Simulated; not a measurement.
**HgO₂ at several levels of theory**

Method: plane-wave DFT with PAW. The atoms stay where they are, in a cell that isn't relaxed at these levels; pressure is positive in compression. Spin–orbit coupling is left out, which matters for the gaps of heavy elements.

```yaml
crystal:
  lattice:
    - [2.23510, -2.72960, 0.00000]
    - [2.23510, 2.72960, 0.00000]
    - [-1.11375, 0.00000, 3.33831]
  atoms:
    - { symbol: Hg, position: [0.00000, 0.00000, 0.00000] }
    - { symbol: O, position: [0.47600, 0.47600, 0.28000] }
    - { symbol: O, position: [0.52400, 0.52400, 0.72000] }
```

```
occupation rule : Gaussian smearing, 0.02 eV
spin treatment  : unpolarised
```

| functional | mesh | cutoff (eV) | gap on mesh (eV) | P (GPa) | largest force (eV/Å) |
| --- | --- | --- | --- | --- | --- |
| PBE | 10×10×10 | 420 | 0.27 | 10.6 | 1.531 |
| PBEsol | 10×10×10 | 420 | 0.15 | 4.5 | 1.670 |

(1) What do the runs give for LDA, r2SCAN?

Results:

(1) They give:

```json
{"functional": "LDA", "mesh": "10×10×10", "cutoff (eV)": "420", "gap on mesh (eV)": "0.09", "P (GPa)": "-0.4", "largest force (eV/Å)": "1.838"}
{"functional": "r2SCAN", "mesh": "10×10×10", "cutoff (eV)": "500", "gap on mesh (eV)": "0.68", "P (GPa)": "6.0", "largest force (eV/Å)": "1.785"}
```

Wall times with 3 atoms in the input: LDA single point, 4.2 s; PBEsol single point, 4.2 s; PBE single point, 4.9 s; r2SCAN single point, 13 s. They ran on 2 threads (processor not recorded). Each time covers all that its run computed. The program was a development build.
